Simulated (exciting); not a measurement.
# HfPd (Pm-3m) in exciting: notebook

One crystal, HfPd, is run at these levels: LDA, PBEsol; tasks: band structure.

Program: exciting sodium. These are calculated values, not measurements. Logs are shortened: lines on timing, memory, paths and dates and some standing lists are left out, and cuts for length are marked.

## Step 1: The crystal as given

Symmetry: Pm-3m, No. 221, cubic system. Conventional cell: a = 3.306 Å, b = 3.306 Å, c = 3.306 Å, α = 90.00°, β = 90.00°, γ = 90.00°. Around Hf (site symmetry m-3m) lie 8 Pd at 2.86 Å. Pd (site symmetry m-3m) has 8 Hf at 2.86 Å as nearest neighbours.

The cell comes from a database or a generator and needn't be the stable form of this composition.

## Step 2: Band structure, LDA, spin-orbit coupling, no magnetisation

File input.xml:

```xml
<input>
  <title>HfPd</title>
  <structure speciespath="./" tshift="false">
    <crystal scale="1">
      <basevect>6.246649216733 0.000000000000 0.000000000000</basevect>
      <basevect>0.000000000000 6.246649216733 0.000000000000</basevect>
      <basevect>0.000000000000 0.000000000000 6.246649216733</basevect>
    </crystal>
    <species speciesfile="Hf.xml" rmt="2.3">
      <atom coord="0.000000000000 0.000000000000 0.000000000000"/>
    </species>
    <species speciesfile="Pd.xml" rmt="2.3">
      <atom coord="0.500000000000 0.500000000000 0.500000000000"/>
    </species>
  </structure>
  <groundstate do="fromscratch" ngridk="6 6 6" rgkmax="9" gmaxvr="14" lmaxapw="10" lmaxmat="10" lmaxvr="8" xctype="LDA_PW" stype="Fermi Dirac" swidth="0.00183747" nempty="28" ValenceRelativity="iora*" epsengy="1e-05" epspot="1e-05" maxscl="60" outputlevel="normal">
    <spin spinorb="true"/>
  </groundstate>
  <properties>
    <bandstructure>
      <plot1d>
        <path steps="80">
          <point coord="0 0 0" label="G"/>
          <point coord="0 0.5 0" label="X"/>
          <point coord="0.5 0.5 0" label="M"/>
          <point coord="0 0 0" label="G"/>
          <point coord="0.5 0.5 0.5" label="R"/>
          <point coord="0 0.5 0" label="X" breakafter="true"/>
          <point coord="0.5 0.5 0" label="M"/>
          <point coord="0.5 0.5 0.5" label="R"/>
        </path>
      </plot1d>
    </bandstructure>
  </properties>
</input>
```

Potentials or basis: all-electron LAPW+lo, shipped species files, valence relativity iora*.

The run is started by

```
$ OMP_NUM_THREADS=1 exciting_smp
```

INFO.OUT:

```text
================================================================================
EXCITING SODIUM started
[... 10 lines left out ...]

 Lattice vectors (cartesian) :
      6.2466492167      0.0000000000      0.0000000000
      0.0000000000      6.2466492167      0.0000000000
      0.0000000000      0.0000000000      6.2466492167

 Reciprocal lattice vectors (cartesian) :
      1.0058489102      0.0000000000      0.0000000000
      0.0000000000      1.0058489102      0.0000000000
      0.0000000000      0.0000000000      1.0058489102

 Unit cell volume                           :     243.7481655686
 Brillouin zone volume                      :       1.0176495600

 Species :    1 (Hf)
     parameters loaded from                 :    Hf.xml
     name                                   :    hafnium
     nuclear charge                         :     -72.00000000
     electronic charge                      :      72.00000000
     atomic mass                            :  325367.36570000
     muffin-tin radius                      :       2.30000000
     # of radial points in muffin-tin       :     450

     atomic positions (lattice) :
       1 :   0.00000000  0.00000000  0.00000000

 Species :    2 (Pd)
     parameters loaded from                 :    Pd.xml
     name                                   :    palladium
     nuclear charge                         :     -46.00000000
     electronic charge                      :      46.00000000
     atomic mass                            :  193991.79260000
     muffin-tin radius                      :       2.30000000
     # of radial points in muffin-tin       :     350

     atomic positions (lattice) :
       1 :   0.50000000  0.50000000  0.50000000

 Total number of atoms per unit cell        :       2

 Spin treatment                             :    spin-polarised
 Spin-orbit coupling is included
 Global magnetic field (cartesian) :        0.00000000   0.00000000   0.00000000
 non-collinear magnetisation

 Number of Bravais lattice symmetries       :      48
 Number of crystal symmetries               :      48

 k-point grid                               :       6    6    6
 Total number of k-points                   :      20
 k-point set is reduced with crystal symmetries

 R^MT_min * |G+k|_max (rgkmax)              :       9.00000000
 Species with R^MT_min                      :       1 (Hf)
 Maximum |G+k| for APW functions            :       3.91304348
 Maximum |G| for potential and density      :      14.00000000

 G-vector grid sizes                        :      30    30    30
 Total number of G-vectors                  :   11123

 Maximum angular momentum used for
     APW functions                          :      10
     computing H and O matrix elements      :      10
     potential and density                  :       8
     inner part of muffin-tin               :       2

 Total nuclear charge                       :    -118.00000000
 Total electronic charge                    :     118.00000000
 Total core charge                          :      74.00000000
 Total valence charge                       :      44.00000000

 Number of empty states                     :      28
 Total number of valence states             :     102

 Maximum Hamiltonian size                   :     320
 Maximum number of plane-waves              :     280
 Total number of local-orbitals             :      40

 Exchange-correlation type                  :       3
     Perdew-Wang, Phys. Rev. B 45, 13244 (1992)

 Smearing scheme                            :    Fermi-Dirac
[... 19 lines left out ...]
+ SCF iteration number :    1                                                  +
++++++++++++++++++++++++++++++++++++++++++++++++++++++++++++++++++++++++++++++++
 Total energy                               :    -20096.44622450
 _______________________________________________________________
 Fermi energy                               :         0.44283555
 Kinetic energy                             :     22154.56291771
 Coulomb energy                             :    -41812.05287162
 Exchange energy                            :      -427.21299665
 Correlation energy                         :       -11.74327393
 No external B-field energy in total energy

 DOS at Fermi energy (states/Ha/cell)       :        84.04154861

 Electron charges :
     core                                   :        74.00000000
     core leakage                           :         0.00001628
     valence                                :        44.00000000
     interstitial                           :         5.51282503
     charge in muffin-tin spheres :
                  atom     1    Hf          :        69.69027155
                  atom     2    Pd          :        42.79690343
     total charge in muffin-tins            :       112.48717497
     total charge                           :       118.00000000

 Moments :
[... 25 lines left out ...]
     interstitial                           :         4.29775236
     charge in muffin-tin spheres :
                  atom     1    Hf          :        68.68296757
                  atom     2    Pd          :        45.01928007
     total charge in muffin-tins            :       113.70224764
     total charge                           :       118.00000000

 Moments :
     interstitial                 :    -0.00000000     0.00000000    -0.00000000
     moment in muffin-tin spheres :
         atom     1    Hf         :     0.00000000     0.00000000    -0.00000000
         atom     2    Pd         :     0.00000000     0.00000000    -0.00000000
     total moment in muffin-tins  :     0.00000000     0.00000000    -0.00000000
     total moment                 :    -0.00000000     0.00000000    -0.00000000

 RMS change in effective potential (target) :  0.954809E-01  ( 0.100000E-04)
 Absolute change in total energy   (target) :   35.9512      ( 0.100000E-04)
 Charge distance                   (target) :  0.379016E-01  ( 0.100000E-04)
[... 433 lines left out ...]
 Moments :
     interstitial                 :     0.00000000    -0.00000000    -0.00000000
     moment in muffin-tin spheres :
         atom     1    Hf         :     0.00000000     0.00000000     0.00000000
         atom     2    Pd         :     0.00000000     0.00000000    -0.00000000
     total moment in muffin-tins  :     0.00000000     0.00000000    -0.00000000
     total moment                 :     0.00000000    -0.00000000    -0.00000000

 RMS change in effective potential (target) :  0.558813E-08  ( 0.100000E-04)
 Absolute change in total energy   (target) :  0.478528E-05  ( 0.100000E-04)
 Charge distance                   (target) :  0.454341E-08  ( 0.100000E-04)

++++++++++++++++++++++++++++++++++++++++++++++++++++++++++++++++++++++++++++++++
+ SCF iteration number :   15                                                  +
++++++++++++++++++++++++++++++++++++++++++++++++++++++++++++++++++++++++++++++++
 Total energy                               :    -20131.21832583
 _______________________________________________________________
 Fermi energy                               :         0.40436286
 Kinetic energy                             :     22137.91560124
 Coulomb energy                             :    -41828.91816629
 Exchange energy                            :      -428.43579639
 Correlation energy                         :       -11.77996439
 No external B-field energy in total energy

 DOS at Fermi energy (states/Ha/cell)       :        93.45383183

 Electron charges :
     core                                   :        74.00000000
     core leakage                           :         0.00001579
     valence                                :        44.00000000
     interstitial                           :         4.54554445
     charge in muffin-tin spheres :
                  atom     1    Hf          :        69.10563051
                  atom     2    Pd          :        44.34882504
     total charge in muffin-tins            :       113.45445555
     total charge                           :       118.00000000

 Moments :
     interstitial                 :    -0.00000000     0.00000000    -0.00000000
     moment in muffin-tin spheres :
         atom     1    Hf         :     0.00000000     0.00000000    -0.00000000
         atom     2    Pd         :     0.00000000     0.00000000    -0.00000000
     total moment in muffin-tins  :     0.00000000     0.00000000    -0.00000000
     total moment                 :    -0.00000000     0.00000000    -0.00000000

 RMS change in effective potential (target) :  0.395344E-08  ( 0.100000E-04)
 Absolute change in total energy   (target) :  0.202275E-06  ( 0.100000E-04)
 Charge distance                   (target) :  0.162582E-08  ( 0.100000E-04)

++++++++++++++++++++++++++++++++++++++++++++++++++++++++++++++++++++++++++++++++
| Convergency criteria checked for the last 2 iterations                       +
| Convergence targets achieved. Performing final SCF iteration                 +
++++++++++++++++++++++++++++++++++++++++++++++++++++++++++++++++++++++++++++++++
 Total energy                               :    -20131.21832327
 _______________________________________________________________
 Fermi energy                               :         0.40436285
 Kinetic energy                             :     22137.91560252
 Coulomb energy                             :    -41828.91816509
 Exchange energy                            :      -428.43579631
 Correlation energy                         :       -11.77996439
 No external B-field energy in total energy

 DOS at Fermi energy (states/Ha/cell)       :        93.45381773

 Electron charges :
     core                                   :        74.00000000
     core leakage                           :         0.00001579
     valence                                :        44.00000000
     interstitial                           :         4.54554454
     charge in muffin-tin spheres :
                  atom     1    Hf          :        69.10563046
                  atom     2    Pd          :        44.34882500
     total charge in muffin-tins            :       113.45445546
     total charge                           :       118.00000000

 Moments :
     interstitial                 :     0.00000000    -0.00000000    -0.00000000
     moment in muffin-tin spheres :
         atom     1    Hf         :     0.00000000     0.00000000    -0.00000000
         atom     2    Pd         :     0.00000000     0.00000000    -0.00000000
     total moment in muffin-tins  :     0.00000000     0.00000000    -0.00000000
     total moment                 :     0.00000000    -0.00000000    -0.00000000

++++++++++++++++++++++++++++++++++++++++++++++++++++++++++++++++++++++++++++++++
[... 12 lines left out ...]
| EXCITING SODIUM stopped                                                      =
================================================================================
```

Wall time 2.5 min (1 thread of Arm Neoverse V1, shared host); peak memory 0.16 GiB.

What came out:

| Item | Value |
| --- | --- |
| Band gap on the k mesh | none (metal or under the smearing width) |
| All electrons inside the program's atomic spheres | Hf 69.11; Pd 44.35 (radii Hf 2.3, Pd 2.3 bohr) |

Levels at the corners of the path, in eV from the Fermi level:
| point | band 41 | band 42 | band 43 | band 44 | band 45 | band 46 | band 47 | band 48 |
| --- | --- | --- | --- | --- | --- | --- | --- | --- |
| Γ | -3.13 | -3.13 | 0.72 | 0.72 | 0.72 | 0.72 | 4.29 | 4.29 |
| X | -2.90 | -2.90 | -0.99 | -0.99 | -0.97 | -0.97 | 0.89 | 0.89 |
| M | -1.19 | -1.19 | 0.31 | 0.31 | 0.78 | 0.78 | 1.30 | 1.30 |
| Γ | -3.13 | -3.13 | 0.72 | 0.72 | 0.72 | 0.72 | 4.29 | 4.29 |
| R | -2.19 | -2.19 | -2.14 | -2.14 | -2.14 | -2.14 | 4.71 | 4.71 |
| X | -2.90 | -2.90 | -0.99 | -0.99 | -0.97 | -0.97 | 0.89 | 0.89 |
| M | -1.19 | -1.19 | 0.31 | 0.31 | 0.78 | 0.78 | 1.30 | 1.30 |
| R | -2.19 | -2.19 | -2.14 | -2.14 | -2.14 | -2.14 | 4.71 | 4.71 |

Caveat: total energies with spin-orbit coupling aren't reliable in this program, so none is listed and the log's shouldn't be used.

## Step 3: Band structure, PBEsol

input.xml, as its differences from that of step 2:

```diff
@@ -15,5 +15,3 @@
   </structure>
-  <groundstate do="fromscratch" ngridk="6 6 6" rgkmax="9" gmaxvr="14" lmaxapw="10" lmaxmat="10" lmaxvr="8" xctype="LDA_PW" stype="Fermi Dirac" swidth="0.00183747" nempty="28" ValenceRelativity="iora*" epsengy="1e-05" epspot="1e-05" maxscl="60" outputlevel="normal">
-    <spin spinorb="true"/>
-  </groundstate>
+  <groundstate do="fromscratch" ngridk="8 8 8" rgkmax="9" gmaxvr="14" lmaxapw="10" lmaxmat="10" lmaxvr="8" xctype="GGA_PBE_SOL" stype="Fermi Dirac" swidth="0.00183747" nempty="18" ValenceRelativity="iora*" epsengy="1e-05" epspot="1e-05" maxscl="60" outputlevel="high"/>
   <properties>
@@ -33,2 +31,3 @@
     </bandstructure>
+    <dos nwdos="300" winddos="-0.6 0.5" inttype="tetra" ngrdos="100" nsmdos="2"/>
   </properties>
```

Potentials or basis: all-electron LAPW+lo, shipped species files, valence relativity iora*.

The run is started by

```
$ OMP_NUM_THREADS=1 exciting_smp
```

It took 1.8 min on 1 thread of Arm Neoverse V1, shared host; peak memory 0.13 GiB.

It converged, with:

```yaml
Free_energy: -547981.4140 eV
Band_gap_on_the_k_mesh: none (metal or under the smearing width)
All_electrons_inside_the_program's_atomic_spheres: Hf 69.08; Pd 44.35 (radii Hf 2.3, Pd 2.3 bohr)
```

Levels at the corners of the path, in eV from the Fermi level:
| point | band 20 | band 21 | band 22 | band 23 | band 24 | band 25 |
| --- | --- | --- | --- | --- | --- | --- |
| Γ | -3.16 | -3.16 | 0.85 | 0.85 | 4.58 | 4.58 |
| X | -3.31 | -2.79 | -0.88 | -0.86 | 1.16 | 1.16 |
| M | -2.13 | -1.03 | 0.56 | 0.56 | 1.43 | 4.02 |
| Γ | -3.16 | -3.16 | 0.85 | 0.85 | 4.58 | 4.58 |
| R | -2.09 | -2.06 | -2.06 | -2.06 | 4.92 | 5.55 |
| X | -3.31 | -2.79 | -0.88 | -0.86 | 1.16 | 1.16 |
| M | -2.13 | -1.03 | 0.56 | 0.56 | 1.43 | 4.02 |
| R | -2.09 | -2.06 | -2.06 | -2.06 | 4.92 | 5.55 |

States per cell in windows of 0.5 eV (zero at the Fermi level; states under -8 eV left out):
```
from (eV)  total
     -8.0   0.03
     -7.5   0.07
     -7.0   0.10
     -6.5   0.14
     -6.0   0.27
     -5.5   0.94
     -5.0   1.61
     -4.5   1.96
     -4.0   2.57
     -3.5   2.26
     -3.0   0.94
     -2.5   0.46
     -2.0   0.37
     -1.5   0.48
     -1.0   0.65
     -0.5   0.87
      0.0   1.00
      0.5   1.22
      1.0   1.02
      1.5   0.66
      2.0   0.71
      2.5   0.51
      3.0   0.62
      3.5   1.35
      4.0   0.63
      4.5   0.19
      5.0   0.41
      5.5   0.64
      6.0   0.46
      6.5   0.36
      7.0   0.29
      7.5   0.28
```

Caveat: the log's total energy holds no entropy term; the free energy is that total less TS from the occupations; the tetrahedron DOS on this energy grid can lose part of the weight of narrow d or f bands; spin-orbit coupling is left out, which moves the levels of the heavy elements.

## Step 4: Band structure, PBEsol, spin-orbit coupling, no magnetisation

input.xml, as its differences from that of step 3:

```diff
@@ -15,3 +15,5 @@
   </structure>
-  <groundstate do="fromscratch" ngridk="8 8 8" rgkmax="9" gmaxvr="14" lmaxapw="10" lmaxmat="10" lmaxvr="8" xctype="GGA_PBE_SOL" stype="Fermi Dirac" swidth="0.00183747" nempty="18" ValenceRelativity="iora*" epsengy="1e-05" epspot="1e-05" maxscl="60" outputlevel="high"/>
+  <groundstate do="fromscratch" ngridk="6 6 6" rgkmax="9" gmaxvr="14" lmaxapw="10" lmaxmat="10" lmaxvr="8" xctype="GGA_PBE_SOL" stype="Fermi Dirac" swidth="0.00183747" nempty="28" ValenceRelativity="iora*" epsengy="1e-05" epspot="1e-05" maxscl="60" outputlevel="normal">
+    <spin spinorb="true"/>
+  </groundstate>
   <properties>
@@ -31,3 +33,3 @@
     </bandstructure>
-    <dos nwdos="300" winddos="-0.6 0.5" inttype="tetra" ngrdos="100" nsmdos="2"/>
+    <dos nwdos="300" winddos="-0.6 0.5" inttype="tetra" ngrdos="100" nsmdos="1" lmirep="true"/>
   </properties>
```

The run is started by

```
$ OMP_NUM_THREADS=1 exciting_smp
```

Wall time 3.3 min (1 thread of Arm Neoverse V1, shared host); peak memory 0.16 GiB.

It converged, with:

```
Band gap on the k mesh                            : none (metal or under the smearing width)
All electrons inside the program's atomic spheres : Hf 69.09; Pd 44.34 (radii Hf 2.3, Pd 2.3 bohr)
```

Levels at the corners of the path, in eV from the Fermi level:
```tsv
point	band 42	band 43	band 44	band 45	band 46	band 47
Γ	-3.14	0.73	0.73	0.73	0.73	4.34
X	-2.91	-1.01	-1.01	-0.97	-0.97	0.92
M	-1.18	0.23	0.23	0.70	0.70	1.31
Γ	-3.14	0.73	0.73	0.73	0.73	4.34
R	-2.21	-2.15	-2.15	-2.15	-2.15	4.77
X	-2.91	-1.01	-1.01	-0.97	-0.97	0.92
M	-1.18	0.23	0.23	0.70	0.70	1.31
R	-2.21	-2.15	-2.15	-2.15	-2.15	4.77
```

States per cell in windows of 0.5 eV (zero at the Fermi level; states under -8 eV left out):
```tsv
from (eV)	total	Pd2 d	Hf1 d	Pd2 p	Pd2 s	Hf1 p	Hf1 s
-8.0	0.04	0.00	0.00	0.00	0.01	0.00	0.00
-7.5	0.07	0.00	0.00	0.00	0.01	0.00	0.01
-7.0	0.11	0.00	0.00	0.00	0.02	0.00	0.01
-6.5	0.16	0.01	0.00	0.00	0.02	0.00	0.02
-6.0	0.40	0.10	0.01	0.01	0.03	0.01	0.03
-5.5	1.20	0.55	0.06	0.01	0.04	0.01	0.06
-5.0	1.87	1.05	0.12	0.01	0.05	0.02	0.02
-4.5	2.36	1.63	0.12	0.01	0.02	0.03	0.00
-4.0	2.22	1.66	0.10	0.01	0.01	0.02	0.00
-3.5	2.01	1.46	0.07	0.02	0.03	0.02	0.01
-3.0	0.67	0.39	0.03	0.02	0.02	0.01	0.01
-2.5	0.36	0.16	0.03	0.01	0.02	0.01	0.00
-2.0	0.42	0.13	0.07	0.02	0.02	0.01	0.00
-1.5	0.62	0.21	0.08	0.03	0.04	0.01	0.01
-1.0	0.63	0.17	0.12	0.03	0.02	0.01	0.01
-0.5	0.80	0.18	0.23	0.04	0.02	0.01	0.01
0.0	1.36	0.28	0.47	0.05	0.01	0.02	0.00
0.5	0.70	0.13	0.26	0.03	0.00	0.02	0.00
1.0	1.20	0.12	0.53	0.05	0.00	0.02	0.00
1.5	0.58	0.05	0.29	0.02	0.00	0.00	0.00
2.0	0.69	0.06	0.35	0.02	0.00	0.01	0.00
2.5	0.57	0.07	0.29	0.02	0.00	0.01	0.00
3.0	0.77	0.11	0.42	0.01	0.00	0.01	0.01
3.5	1.23	0.16	0.73	0.01	0.00	0.01	0.01
4.0	0.46	0.07	0.24	0.01	0.00	0.01	0.00
4.5	0.20	0.03	0.09	0.00	0.00	0.01	0.00
5.0	0.46	0.01	0.26	0.01	0.01	0.01	0.01
5.5	0.61	0.02	0.32	0.03	0.02	0.01	0.02
6.0	0.54	0.03	0.23	0.03	0.02	0.02	0.02
6.5	0.35	0.02	0.13	0.02	0.01	0.02	0.01
7.0	0.26	0.02	0.08	0.01	0.03	0.01	0.01
7.5	0.23	0.02	0.05	0.01	0.02	0.01	0.02
```

Caveat: total energies with spin-orbit coupling aren't reliable in this program, so none is listed and the log's shouldn't be used; the tetrahedron DOS on this energy grid can lose part of the weight of narrow d or f bands.

## Step 5: Summary

| level | spin | k mesh | outputlevel | nempty | gap on the mesh (eV) |
| --- | --- | --- | --- | --- | --- |
| LDA | SOC, no magnetisation | 6 × 6 × 6 | normal | 28 | none |
| PBEsol | off | 8 × 8 × 8 | high | 18 | none |
| PBEsol | SOC, no magnetisation | 6 × 6 × 6 | normal | 28 | none |

Alike in all rows: task band structure; potentials or basis all-electron LAPW+lo, shipped species files, valence relativity iora*; cell as given; smearing fermi-dirac 0.05 eV; rgkmax 9.

Caveats: the tetrahedron DOS on this energy grid can lose part of the weight of narrow d or f bands (some runs); the free energy is that total less TS from the occupations (some runs); spin-orbit coupling is left out, which moves the levels of the heavy elements (some runs).

Compare energies only between runs with the same functional and basis.
